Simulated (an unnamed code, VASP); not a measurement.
# Cross-check of PbS (Galena) between VASP and the unnamed code

Aim: how closely do two programs agree when they are given the same cell, functional and k mesh? The cell is taken from a series of runs on this material, whose earlier steps may have relaxed, scaled, displaced or heated it; both programs get it as it stands.

Calculated with the unnamed code; plane waves, with VASP 6.6.1 beside it; PBE with D4.

## Step 1: The starting structure

The structure is cubic, space group Fm-3m (No. 225). The conventional cell has a = 5.930 Å, b = 5.930 Å, c = 5.930 Å, α = 90.00°, β = 90.00°, γ = 90.00°. Nearest to Pb lie 6 S at 2.96 Å. Nearest to S lie 6 Pb at 2.96 Å. Farther neighbours and most contacts between anions are not listed.

Structure file:

```cif
data_structure
_symmetry_space_group_name_H-M 'P 1'
_symmetry_Int_Tables_number 1
_cell_length_a 4.1929
_cell_length_b 4.1929
_cell_length_c 4.1929
_cell_angle_alpha 60.000
_cell_angle_beta 60.000
_cell_angle_gamma 60.000
_cell_volume 52.12
loop_
_atom_site_label
_atom_site_type_symbol
_atom_site_fract_x
_atom_site_fract_y
_atom_site_fract_z
_atom_site_occupancy
Pb1 Pb 0.00000 0.00000 0.00000 1
S2 S 0.50000 0.50000 0.50000 1
```

## Step 2: VASP: relaxation of cell and atoms, PBE with D4

The relaxed volume is the usual yardstick between codes: in a stiff, nearly cubic crystal its relative difference is about their pressure difference at one cell divided by the bulk modulus.

Lines of VASP's logs that name or quote its potential files are left out.

INCAR

```
ALGO = Normal
EDIFF = 1E-6
EDIFFG = -0.005
ENCUT = 600
GGA = PE
IBRION = 2
ISIF = 3
ISMEAR = 0
IVDW = 13
LASPH = True
LCHARG = False
LREAL = False
LWAVE = False
NELM = 80
NSW = 80
PREC = Accurate
SIGMA = 0.01
```

POSCAR

```
PbS
1.0
    0.0000000000      2.9648500000      2.9648500000
    2.9648500000      0.0000000000      2.9648500000
    2.9648500000      2.9648500000      0.0000000000
Pb S
1 1
Direct
    0.0000000000      0.0000000000      0.0000000000
    0.5000000000      0.5000000000      0.5000000000
```

KPOINTS

```
k-points
0
Gamma
  10 10 10
```

PAW data sets: Pb_d and S (PBE family, release 64).

Run with:

```sh
$ mpirun -np 1 vasp_std > vasp.out
```

Numbers of over 12 decimals in the logs are rounded to 6 here.

The program printed:

```text
[banner, memory and clock lines left out]
POSCAR found type information on POSCAR PbS
 POSCAR found :  2 types and       2 ions
 LDA part: xc-table for (Slater+PW92), standard interpolation
 POSCAR, INCAR and KPOINTS ok, starting setup
 FFT: planning ... GRIDC
 FFT: planning ... GRID_SOFT
 FFT: planning ... GRID
 WAVECAR not read
 entering main loop
N       E                     dE             d eps       ncg     rms          rms(c)
DAV:   1     0.166569209024E+03    0.16657E+03   -0.10883E+04  1328   0.169E+03
DAV:   2     0.578395489746E+01   -0.16079E+03   -0.15734E+03  1364   0.380E+02
DAV:   3    -0.884790233038E+01   -0.14632E+02   -0.14526E+02  1814   0.114E+02
DAV:   4    -0.922382046450E+01   -0.37592E+00   -0.37550E+00  1408   0.204E+01
DAV:   5    -0.923754577630E+01   -0.13725E-01   -0.13725E-01  1944   0.407E+00    0.464E+00
DAV:   6    -0.875094989883E+01    0.48660E+00   -0.14783E+00  1982   0.969E+00    0.328E+00
DAV:   7    -0.875165093815E+01   -0.70104E-03   -0.15288E-01  1412   0.226E+00    0.186E+00
DAV:   8    -0.875529625199E+01   -0.36453E-02   -0.15737E-02  1454   0.163E+00    0.221E-01
DAV:   9    -0.875496273704E+01    0.33351E-03   -0.31320E-03  2060   0.583E-01    0.882E-02
DAV:  10    -0.875513177305E+01   -0.16904E-03   -0.33804E-04  1418   0.129E-01    0.475E-02
DAV:  11    -0.875514010549E+01   -0.83324E-05   -0.78141E-05  1654   0.110E-01    0.172E-02
DAV:  12    -0.875514109343E+01   -0.98794E-06   -0.47338E-06  1586   0.219E-02
   1 F= -.95126784E+01 E0= -.95126784E+01  d E =-.951268E+01
       N       E                     dE             d eps       ncg     rms          rms(c)
DAV:   1    -0.876049685408E+01   -0.53567E-02   -0.85596E-02  1616   0.548E+00    0.301E-01
DAV:   2    -0.875820399622E+01    0.22929E-02   -0.48214E-03  1634   0.128E+00    0.106E-01
DAV:   3    -0.875782672245E+01    0.37727E-03   -0.16234E-03  1628   0.729E-01    0.265E-02
DAV:   4    -0.875782459249E+01    0.21300E-05   -0.38152E-05  1404   0.597E-02    0.134E-02
DAV:   5    -0.875782217920E+01    0.24133E-05   -0.48904E-06  1646   0.276E-02    0.530E-03
DAV:   6    -0.875782132025E+01    0.85895E-06   -0.58990E-07   778   0.112E-02
   2 F= -.95127587E+01 E0= -.95127587E+01  d E =-.803465E-04
       N       E                     dE             d eps       ncg     rms          rms(c)
DAV:   1    -0.875742528738E+01    0.39689E-03   -0.32196E-03  1616   0.106E+00    0.584E-02
DAV:   2    -0.875733700617E+01    0.88281E-04   -0.18200E-04  1628   0.251E-01    0.207E-02
DAV:   3    -0.875732334059E+01    0.13666E-04   -0.61013E-05  1634   0.141E-01    0.523E-03
DAV:   4    -0.875732447976E+01   -0.11392E-05   -0.13231E-06   828   0.116E-02    0.234E-03
DAV:   5    -0.875732516724E+01   -0.68749E-06   -0.31180E-07   706   0.746E-03
   3 F= -.95127648E+01 E0= -.95127648E+01  d E =-.864318E-04
[... lines that VASP prints between these steps are left out, but for these:]
 reached required accuracy - stopping structural energy minimisation
```

From OUTCAR (step 2):

```text
 ion  position               nearest neighbor table
   1  0.000  0.000  0.000-   2 2.96   2 2.96   2 2.96   2 2.96   2 2.96   2 2.96
   2  0.500  0.500  0.500-   1 2.96   1 2.96   1 2.96   1 2.96   1 2.96   1 2.96

----------------------------------------------------------------------------------------

  volume of cell :      52.1241

  direct lattice vectors                    reciprocal lattice vectors
     0.000000000  2.964850000  2.964850000    -0.168642596  0.168642596  0.168642596
     2.964850000  0.000000000  2.964850000     0.168642596 -0.168642596  0.168642596
     2.964850000  2.964850000  0.000000000     0.168642596  0.168642596 -0.168642596

 Following reciprocal coordinates:
            Coordinates               Weight
  0.000000  0.000000  0.000000      1.000000
  0.100000  0.000000  0.000000      8.000000
  0.200000  0.000000  0.000000      8.000000
  0.300000  0.000000  0.000000      8.000000
  0.400000  0.000000  0.000000      8.000000
  0.500000  0.000000  0.000000      4.000000
  0.100000  0.100000  0.000000      6.000000
  0.200000  0.100000  0.000000     24.000000
  0.300000  0.100000  0.000000     24.000000
  0.400000  0.100000  0.000000     24.000000
  0.500000  0.100000  0.000000     24.000000
 -0.400000  0.100000  0.000000     24.000000
 -0.300000  0.100000  0.000000     24.000000
 -0.200000  0.100000  0.000000     24.000000
 -0.100000  0.100000  0.000000     12.000000
  0.200000  0.200000  0.000000      6.000000
  0.300000  0.200000  0.000000     24.000000
  0.400000  0.200000  0.000000     24.000000
  0.500000  0.200000  0.000000     24.000000
 -0.400000  0.200000  0.000000     24.000000
 -0.300000  0.200000  0.000000     24.000000
 -0.200000  0.200000  0.000000     12.000000
  0.300000  0.300000  0.000000      6.000000
  0.400000  0.300000  0.000000     24.000000
 [... further k-points ...]
   k-points           NKPTS =     47   k-points in BZ     NKDIM =     47   number of bands    NBANDS=     14
[...]
1     -11.0529      2.00000
      2     -11.0382      2.00000
      3     -11.0214      2.00000
      4     -10.9859      2.00000
      5     -10.9777      2.00000
      6      -6.5119      2.00000
      7      -2.9259      2.00000
      8       3.4753      2.00000
      9       3.7778      2.00000
     10       5.0831      2.00000
     11       6.8058      0.00000
     12       8.1509      0.00000
     13       8.5226      0.00000
     14      13.9076      0.00000

 k-point    12 :      -0.4000    0.1000    0.0000
  band No.  band energies     occupation
      1     -11.0490      2.00000
      2     -11.0394      2.00000
      3     -11.0212      2.00000
      4     -10.9837      2.00000
      5     -10.9831      2.00000
      6      -6.5710      2.00000
      7      -2.8411      2.00000
      8       3.2674      2.00000
      9       3.9778      2.00000
     10       5.3218      2.00000
     11       6.6367      0.00000
     12       7.9173      0.00000
     13       8.8073      0.00000
     14      13.9640      0.00000

 k-point    13 :      -0.3000    0.1000    0.0000
  band No.  band energies     occupation
      1     -11.0399      2.00000
      2     -11.0354      2.00000
      3     -11.0225      2.00000
      4     -10.9951      2.00000
      5     -10.9881      2.00000
      6      -6.8950      2.00000
      7      -2.3078      2.00000
      8       3.1418      2.00000
      9       4.0676      2.00000
     10       5.2692      2.00000
     11       6.9831      0.00000
     12       8.1013      0.00000
     13       9.2968      0.00000
     14      13.2260      0.00000

 k-point    14 :      -0.2000    0.1000    0.0000
  band No.  band energies     occupation
      1     -11.0296      2.00000
      2     -11.0275      2.00000
      3     -11.0249      2.00000
      4     -11.0093      2.00000
      5     -10.9969      2.00000
      6      -7.2702      2.00000
      7      -1.5921      2.00000
      8       3.1670      2.00000
      9       4.0069      2.00000
     10       4.8542      2.00000
     11       7.8837      0.00000
     12       8.7039      0.00000
     13       9.8546      0.00000
     14      12.8684      0.00000

 [... further k-points ...]

------------------------ aborting loop because EDIFF is reached ----------------------------------------

  DFT-D4 for vdW energy calculation

  Edisp (eV):   -0.75544

  FORCE on cell =-STRESS in cart. coord.  units (eV):
  Direction    XX          YY          ZZ          XY          YZ          ZX
  --------------------------------------------------------------------------------------
  augment   105.14867   105.14867   105.14867    -0.00001    -0.00001    -0.00001
  -------------------------------------------------------------------------------------
  Total      -0.00048    -0.00048    -0.00048    -0.00000    -0.00000     0.00000
  in kB      -0.01477    -0.01477    -0.01477    -0.00000    -0.00000     0.00000
  external pressure =       -0.01 kB  Pullay stress =        0.00 kB

 VOLUME and BASIS-vectors are now :
 -----------------------------------------------------------------------------
  energy-cutoff  :      600.00
  volume of cell :       52.28
      direct lattice vectors                 reciprocal lattice vectors
    -0.000000000  2.967895841  2.967895841    -0.168469524  0.168469524  0.168469524
     2.967895841 -0.000000000  2.967895841     0.168469524 -0.168469524  0.168469524
     2.967895841  2.967895841 -0.000000000     0.168469524  0.168469524 -0.168469524

 POSITION                                       TOTAL-FORCE (eV/Angst)
 -----------------------------------------------------------------------------------
      0.00000      0.00000      0.00000        -0.000000     -0.000000     -0.000000
      2.96790      2.96790      2.96790         0.000000      0.000000      0.000000
 -----------------------------------------------------------------------------------
    total drift:                                0.000000      0.000000      0.000000

  FREE ENERGIE OF THE ION-ELECTRON SYSTEM (eV)
  ---------------------------------------------------
  free  energy   TOTEN  =        -9.5127647939 eV

  energy  without entropy=       -9.5127647939  energy(sigma->0) =       -9.51276479

 reached required accuracy - stopping structural energy minimisation

[... 10 further parts left out ...]
```

CONTCAR:

```
PbS
   1.00000000000000
    -0.0000000000000000    2.9678958407007090    2.9678958407007090
     2.9678958407007090   -0.0000000000000000    2.9678958407007090
     2.9678958407007090    2.9678958407007090   -0.0000000000000000
  Pb              S
     1     1
Direct
     0.0000000000000000    0.0000000000000000    0.0000000000000000
     0.5000000000000000    0.5000000000000000    0.5000000000000000
```

## Step 3: unnamed code: relaxation of cell and atoms, PBE with D4

The unnamed code runs on its default PAW (the set named soft_2) files.

The same cell, functional, mesh and smearing now go to the unnamed code, which takes its cutoff from its data sets.

input.yaml

```yaml
crystal:
  lattice:
    - [0.0, 2.96485, 2.96485]
    - [2.96485, 0.0, 2.96485]
    - [2.96485, 2.96485, 0.0]
  atoms:
    - { symbol: Pb, position: [0.0, 0.0, 0.0] }
    - { symbol: S, position: [0.5, 0.5, 0.5] }
kpoints:
  mp_grid: { grid: [10, 10, 10] }
hamiltonian:
  xc: pbe
  dispersion: d4
scf:
  occupations: { method: gaussian, width: 0.01 }
output:
  forces: true
  stress: true
  eigenvalues: true
relax:
  adjacent_minimum: "off"
  f_tol: 0.005
  max_steps: 60
  cell: { stress_tol: 0.03 }
```

Run with:

```sh
$ dft run input.yaml --threads 4 --pin off --max-ram 8192MiB --backend cpu --events-out ev --progress --plain --runs-dir out
```

The program printed:

```text
Engine: dft, x86_64-unknown-linux-gnu
Pseudopotentials: kind: paw
Pseudopotential: Pb, paw, valence charge 14, recommended cutoff 420 eV (normal), Pb.paw
Pseudopotential: S, paw, valence charge 6, recommended cutoff 420 eV (normal), S.paw
Functional definition: PBE
  parameter kappa = 0.804
  parameter beta = 0.066725
  exchange = pbe_x(kappa = kappa, mu = beta*pi^2/3)
  correlation = pbe_c(beta = beta)
Crystal: 2 atoms, lattice volume = 52.124 Å³
Basis set: ecut = 420 eV, 965 PW (Γ), exchange–correlation on 60×60×60 points (8 copies of the dense FFT grid, shifted against one another)
Bands: 14, of which v1, the nominal top of the filled ones, is band 10 counted from 1 (9 counted from 0)
Symmetry: 48 space group operations
Space group: Fm-3m (ITA 225), of the structure as read, at distance tolerance 3.7e-5 Å
k-points: 47 of 1000
Non-local potential: Pb, projectors of the file, l = 0: 2, l = 1: 2, l = 2: 2, l = 3: 2
Non-local potential: S, projectors of the file, l = 0: 2, l = 1: 2, l = 2: 2
PAW form: soft (Blöchl's): semilocal exchange-correlation on the pseudo side does not see the compensation charge
PAW one-centre angular grid: Pb, 590 points (default); XC on 64 Gauss nodes
PAW one-centre angular grid: S, 110 points (default); XC on 64 Gauss nodes
Initial density: superposition of atomic densities (neutral atoms: chi_scale 0, normalization atom), corrected by the library's trained network
Initial wavefunctions: pseudopotential atomic-orbital guess
Functional: x = pbe(κ = 0.804, μ = 0.219515), c = pbe(β = 0.066725)
SCF iter   1: F=—  HF=-12810.315642 eV  |F-HF|=—  |Δ(HF+E_count)|=         —  Δρ=9.43e-4  dr2=7.16e-4  ethr=1.77e-3  ⟨swp⟩=6.6  Hψ=4053  notcnv=0
preconditioner: auto → none  [insulator: Δε(μ)=0.360 eV  Ē_g=15.461 eV  σ=0.010 eV  W_gap=1.00  n_scr=14 (ndim 8)  ℏωp=23.0 eV  f_vac=0.000  D(μ)=0.00/eV (n_scr^D=0)  ε∞_Penn≈3.2]
SCF iter   2: F=—  HF=-12810.314408 eV  |F-HF|=—  |Δ(HF+E_count)|=   1.23e-3  Δρ=4.99e-4  dr2=1.49e-4  ethr=3.58e-6  ⟨swp⟩=2.1  Hψ=1692  notcnv=0
SCF iter   3: F=—  HF=-12810.314407 eV  |F-HF|=—  |Δ(HF+E_count)|=   7.87e-7  Δρ=1.75e-4  dr2=1.76e-5  ethr=7.43e-7  ⟨swp⟩=2.3  Hψ=1144  notcnv=0
SCF iter   4: F=—  HF=-12810.314417 eV  |F-HF|=—  |Δ(HF+E_count)|=   1.00e-5  Δρ=4.63e-5  dr2=1.02e-6  ethr=8.81e-8  ⟨swp⟩=2.0  Hψ=849  notcnv=0
iter 5 did not close the SCF: its close was put off for the readings that it lacked (scf_convergence_deferred on its scf_iter line)
SCF iter   5: F=-12810.314417 eV  HF=-12810.314417 eV  |F-HF|=3.57e-9  |Δ(HF+E_count)|=   2.28e-8  Δρ=5.21e-6  dr2=1.16e-8  ethr=5.09e-9  ⟨swp⟩=2.0  Hψ=1121  notcnv=0
SCF iter   6: F=-12810.314417 eV  HF=-12810.314417 eV  |F-HF|=1.82e-10  |Δ(HF+E_count)|=   2.43e-9  Δρ=6.80e-7  dr2=2.19e-10  ethr=5.80e-11  ⟨swp⟩=2.1  Hψ=2274  notcnv=0
SCF 1 converged in 6 iterations: F = -12810.314417 eV  dr2 = 2.19e-10
  greatest PAW one-centre occupation: 0.982 electrons in one spin orbital (limit 2), on the Pb atom at site 0 (counted from 0), in its partial waves of l = 2
relax step   1: F+E_penalty+E_count = -12810.31441701 eV  Δ(F+E_penalty+E_count) = +0.000e0 eV  max|allowed force component| = 4.109e-30 eV/Å  Δτ_max = 0.0000 Å  P = +0.195 GPa  Ω = 52.124 Å³  (6 SCF iters, dr2 threshold 1.00e-7 eV, accepted)
[...]
relax step   2: F+E_penalty+E_count = -12810.31446337 eV  Δ(F+E_penalty+E_count) = -4.635e-5 eV  max|allowed force component| = 1.578e-29 eV/Å  Δτ_max = 0.0000 Å  P = -0.108 GPa  Ω = 52.403 Å³  energy of the carried Pulay correction = -2.817e-5 eV  (6 SCF iters, dr2 threshold 9.51e-8 eV, accepted)
[...]
relax step   3: F+E_penalty+E_count = -12810.31450728 eV  Δ(F+E_penalty+E_count) = -4.391e-5 eV  max|allowed force component| = 2.334e-30 eV/Å  Δτ_max = 0.0000 Å  P = -0.001 GPa  Ω = 52.304 Å³  energy of the carried Pulay correction = -1.813e-5 eV  (6 SCF iters, dr2 threshold 2.90e-8 eV, accepted)
[...]
relax step   4: F+E_penalty+E_count = -12810.31452687 eV  Δ(F+E_penalty+E_count) = -1.959e-5 eV  max|allowed force component| = 4.240e-30 eV/Å  Δτ_max = 0.0000 Å  P = -0.001 GPa  Ω = 52.304 Å³  stress off target by 9.36e-4 GPa  SCF on the basis re-selected at this cell (its energy is not comparable with the rows above)  (8 SCF iters)
basis re-selected at this cell: Δ(F+E_penalty+E_count) = -1.959e-5 eV, ΔP = +0.000 GPa vs the last step (what re-selecting the basis moved, of the pressure what is left beyond the Pulay correction that the steps carried, after the strain that the cell walked since its last selection, with what the two solves' SCF thresholds leave and, on support functions, any second-order correction that the steps lacked; it is no m [...]
SCF converged after 8 iterations
Free energy (F): -12810.314527 eV
Harris-Foulkes:  -12810.314527 eV  (|F-HF|=0.00e0)
Internal energy: -12810.314527 eV  (E = F + TS)
E sigma→0 (E₀):  -12810.314527 eV
Fermi energy:    8.596986 eV
--- Per-component energies (eV) ---
  E_band       = -55.839049
  E_kinetic    = 393.670365
  E_local      = -1223.318417  (includes V_loc(G=0)·N_el)
  E_nonlocal   = 378.536865
  E_hartree    = 475.587007
  E_xc         = -318.590985
  E_vxc        = -220.566310  (∫ρ·V_xc dr)
  E_paw        = -11003.363710  (= ΣΔE_a)
  E_vpaw       = -335.335618  (= ΣTr[D̂ρ^β])
  E_aug_tail   = 0.000053  (compensation charges beyond the density's cutoff)
  E_ewald      = -1512.080151
  E_disp       = -0.755553  (pairwise vdW)
  E_smearing   = -0.000000  (= −TS)
  E_closure    = -0.000000  (closes the sum)
  Σ components = -12810.314527   (vs F -12810.314527, Δ=0.00e0)
--- Forces (eV/Å), atoms counted from 1 ---
  atom   1  Pb    -0.00000000     0.00000000     0.00000000
  atom   2  S      0.00000000    -0.00000000     0.00000000
  max |Σ_I F_I| component: 6.77e-30 eV/Å
--- Stress (GPa, compression-positive) ---
       -0.000936      -0.000000      -0.000000
       -0.000000      -0.000936       0.000000
       -0.000000       0.000000      -0.000936
  P = ⅓ Tr σ = -0.0009 GPa (-0.009 kbar)
--- Band table (eV; the first three rows and the last of 47) ---
  k-point 0: bands = [... 6 lower, 2.3794, 6.2482, 6.2482, 6.2482, 13.6181, 13.6181, 13.6181, 15.1165]
  k-point 1: bands = [... 6 lower, 2.0801, 6.2749, 6.2749, 6.4752, 12.7347, 13.0693, 13.0693, 15.1027]
  k-point 2: bands = [... 6 lower, 1.3738, 6.3528, 6.3528, 6.9744, 11.3838, 12.0947, 12.0947, 15.1191]
  k-point 46: bands = [... 6 lower, 0.5411, 3.7475, 4.2751, 7.0582, 11.0039, 12.8179, 13.3345, 15.7487]
--- Relaxed structure (3 steps of the walk, 3 accepted, 1 SCFs on fresh bases) ---
  F+E_penalty+E_count = -12810.31452687 eV   max|allowed force component| = 4.240e-30 eV/Å   (the final SCF, on the basis selected at the relaxed cell)
  cell:  # Å, volume = 52.3038 Å³
    - [0, 2.968253, 2.968253]
    - [2.968253, 0, 2.968253]
    - [2.968253, 2.968253, 0]
  atoms:
    - { symbol: Pb, position: [0, 0, 0] }
    - { symbol: S, position: [0.5, 0.5, 0.5] }
```

Wall time 4.7 s (4 threads of Intel Xeon at 2.70GHz, shared host); peak memory 0.41 GiB.

Reading the cycles: dr2 is the Hartree energy of the density residual (eV), the measure of convergence; HF is the Harris–Foulkes estimate of the energy, which meets the free energy F at convergence.

## Step 4: Differences

Known differences besides the potentials themselves: the cutoff is 420 eV in the unnamed code and 600 eV in VASP; the unnamed code adds a Pulay correction to the stress that steers its cell, VASP none. Total energies have different zeros and are not compared.

The two programs side by side:

| quantity | unnamed code | VASP | difference |
| --- | --- | --- | --- |
| volume (Å³) | 52.30 | 52.28 | +0.04 % |
| edge a after relaxation, in the typed setting (Å) | 4.198 | 4.197 | +0.01 % |

## Step 5: Outcome

```yaml
difference_in_volume_relaxation_of_cell_and_atoms_pbe_with_d4: 0.036 %
```

In words: The difference in volume is 0.036 % (relaxation of cell and atoms, PBE with D4), within the 1.2 % picked in this series as the mark of a large difference, as far as the stopping tolerances let one tell. How closely two codes agree says nothing of how well the functional describes the real material.

[Lines on the potential files, build, host, timing and source positions are cut from VASP's logs without a mark.]

[Logs are printed without paths, hosts, clocks, repeated set-up lines and the standing remarks that a program may print on its own settings, such as how far it seeks lower states.]

[Hosts, paths, dates, database ids (printed as entryN), source tags and the programs' standing remarks are cut or masked in the printed files.]

[VASP runs that did not converge can be left out without a line of their own.]
